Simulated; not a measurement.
Runs of the program on Rb. Symmetry: Im-3m, No. 229, cubic system. Conventional cell: a = 5.605 Å, b = 5.605 Å, c = 5.605 Å, α = 90.00°, β = 90.00°, γ = 90.00°.

```tsv
task	level	potentials or basis	spin	fixed moment (μB)	cell	k mesh	cutoff (eV)	smearing	basis xc grid	moments locked	optics k mesh	broadening	scf lower state search	basis error allowed	other keys	gap on the mesh (eV)	pressure (GPa)	moment (μB)	relaxed volume (Å³/atom)
relaxation of cell and atoms	r2SCAN	all-electron LAPW, scalar-relativistic	collinear, ferromagnetic start	-	relaxed	7 × 7 × 7	-	fermi-dirac 0.1 eV	-	-	-	-	-	0.0005 eV/atom	-	-	0.0	0.00	94.32
single point	PBE	all-electron LAPW, scalar-relativistic	off	-	as given	5 × 5 × 5	47	fermi-dirac 0.03 eV	-	-	-	-	-	0.002 eV/atom	-	none	0.1	-	-
band structure	revPBE+D4	all-electron LAPW, point nuclei	off	-	cell stretched	7 × 7 × 7	41	gaussian 0.1 eV	3	-	-	-	-	0.001 eV/atom	basis.xc_grid = 3	-	-0.3	-	-
band structure	PBE+D4	all-electron LAPW, non-relativistic	collinear, ferromagnetic start	-	cell strained at random at fixed volume	7 × 7 × 7	55	fermi-dirac 0.05 eV	-	-	-	-	-	0.001 eV/atom	-	-	0.0	0.00	-
projected density of states	LDA	all-electron LAPW, scalar-relativistic	collinear, ferromagnetic start, moments held on the sites	-	cell strained at random at fixed volume	7 × 7 × 7	60	gaussian 0.01 eV	-	each atom's moment, at its start value	-	-	-	0.0005 eV/atom	-	-	-	0.99	-
optical spectrum	PBE+D3(BJ)+ATM	all-electron LAPW, non-relativistic	off	-	as given	7 × 7 × 7	57	fermi-dirac 0.01 eV	-	-	10 × 10 × 10	0.15 eV	-	0.0005 eV/atom	-	none	-	-	-
relaxation of cell and atoms	PBE	all-electron LAPW, relativistic spinors	non-collinear, random start, SOC	-	relaxed from: cell strained at random at fixed volume	5 × 5 × 5	-	fermi-dirac 0.05 eV	-	-	-	-	-	0.001 eV/atom	-	-	0.0	0.00	90.02
electron localisation function	SVWN5	all-electron PAW datasets made for the crystal	off	-	cell strained at random	7 × 7 × 7	180	cold 0.1 eV	-	-	-	-	light	-	scf.occupations.method = cold; scf.occupations.width = 0.1; …	none	-0.4	-	-
relaxation of cell and atoms	rPW86-PBE	all-electron PAW datasets made for the crystal	collinear, random start	-	relaxed from: cell squeezed	7 × 7 × 7	-	gaussian 0.15 eV	-	-	-	-	-	-	scf.convergence.dr2_threshold = 1e-09	none	0.0	0.00	(a)
band structure	PBEsol	all-electron LAPW, scalar-relativistic	collinear, ferromagnetic start	1.0	cell strained at random at fixed volume	7 × 7 × 7	48	fermi-dirac 0.15 eV	-	-	-	-	-	0.002 eV/atom	-	-	0.2	-	-
```

Task: Estimate the missing entries.

Result: (a) 88.17.

Caveats: the starting moments weren't kept (some runs); pairwise dispersion overbinds metals, which lowers pressure and volume (some runs); relativity is left out, which matters for the heavier elements (some runs); the k mesh is thin for a metal, which can move the energy by tens of meV per atom (some runs); the basis missed its error target (some runs); the SCF stop doesn't bound the stress (some runs); each atom's moment is held at its typed value, so this isn't a free magnetic state (some runs).

A k mesh can miss the band edges, and rows without SOC leave out spin-orbit coupling on Rb.

A gap of «none» marks a metal or a gap under the smearing width.

The runs don't all hold the same shells in valence.

Time and hardware: 10 timed runs behind this needed 1.2 s to 3.4 min of wall time each (median 15 s), on one thread of Arm Neoverse V1 or Arm Neoverse V2. Of these: PBE single point, 1.2 s; revPBE+D4 band structure, 1.4 s; rPW86-PBE cell relaxation, 15 s; r2SCAN cell relaxation, 18 s; PBE+D4 band structure, 18 s; PBE cell relaxation with spin-orbit coupling, 3.4 min. Launch command: `dft run input.yaml --threads 1 --pin off --max-ram 2560MiB --backend cpu --events-out ev --progress --plain --runs-dir out`. Each time covers all that its run computed. The hosts were shared with other jobs. The program was a development build.
